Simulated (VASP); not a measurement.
Runs of VASP 6.6.1 on BiClO. Symmetry: P4/nmm, No. 129, tetragonal system. The conventional cell has a = 3.886 Å, b = 3.886 Å, c = 7.349 Å, α = 90.00°, β = 90.00°, γ = 90.00°. Around Bi (site symmetry 4mm) lie 4 O at 2.31 Å. Cl (site symmetry 4mm) has 5 Bi at 3.06 to 3.50 Å and 4 O at 3.24 Å and 4 Cl at 3.50 Å as nearest neighbours. O (site symmetry -4m2) has 4 Bi at 2.31 Å as nearest neighbours. 

| task | level | spin | cell | k mesh | cutoff (eV) | smearing | gap on the mesh (eV) | pressure (GPa) | relaxed volume (Å³/atom) | largest force (eV/Å) |
| --- | --- | --- | --- | --- | --- | --- | --- | --- | --- | --- |
| band structure | revPBE | off | as given | 7 × 7 × 4 | 520 | fermi-dirac 0.05 eV | 2.70 | - | - | - |
| band structure | PBEsol | SOC, no magnetisation | as given | 5 × 5 × 3 | 520 | fermi-dirac 0.05 eV | - | 0.2 | - | 0.24 |
| relaxation of cell and atoms | optB88-vdW | off | relaxed | 7 × 7 × 4 | 600 | fermi-dirac 0.05 eV | 2.65 | 0.1 | (a) | 0.02 |
| single point | PBE | off | as given | 7 × 7 × 4 | 520 | gaussian 0.013 eV | 2.63 | 4.2 | - | 0.39 |
| single point | PBE | off | as given | 7 × 7 × 4 | 520 | gaussian 0.011 eV | 2.63 | 4.2 | - | 0.39 |
| relaxation of cell and atoms | optB86b-vdW | off | relaxed | 7 × 7 × 4 | 600 | fermi-dirac 0.05 eV | 2.62 | 0.0 | 18.74 | 0.01 |
| band structure | RPBE | off | as given | 7 × 7 × 4 | 520 | fermi-dirac 0.05 eV | (b) | - | - | - |
| relaxation of cell and atoms | rev-vdW-DF2 | off | relaxed | 7 × 7 × 4 | 600 | fermi-dirac 0.05 eV | 2.60 | 0.0 | 18.82 | 0.01 |
| band structure | BLYP | off | as given | 7 × 7 × 4 | 520 | fermi-dirac 0.05 eV | 2.73 | 8.8 | - | 0.66 |

Alike in all rows: potentials or basis VASP PAW PBE potentials, release 64 (Bi_d, Cl, O).

**Question.** Estimate the missing entries.

**Answer.** (a) 19.01; (b) 2.72.

Caveats: spin-orbit coupling is left out, which as a rule narrows the gap of such compounds by several tenths of an eV (some runs); the PAW data sets were made with another functional, which shifts forces and pressure a little (some runs); an odd mesh through Γ misses points on the zone boundary, where band edges often lie (some runs).

A k mesh can miss the band edges, and rows without SOC leave out spin-orbit coupling on Bi.

Cost: 9 timed runs behind this (inputs of 6 atoms) needed 61 s to 16 min of wall time each (median 6.9 min), on one MPI rank of Intel Xeon Platinum 8488C (Sapphire Rapids) or Intel Xeon Platinum 8559C (Emerald Rapids). For example: PBE single point (2 runs), 61 to 86 s each; revPBE band structure, 4.2 min; optB88-vdW cell relaxation, 6.9 min; RPBE band structure, 7.1 min; optB86b-vdW cell relaxation, 8.3 min; PBEsol band structure with spin-orbit coupling, 16 min. Launch command of the longest: `mpirun -np 1 vasp_ncl > vasp.out`. Each time covers all that its run computed. The hosts were shared with other jobs.
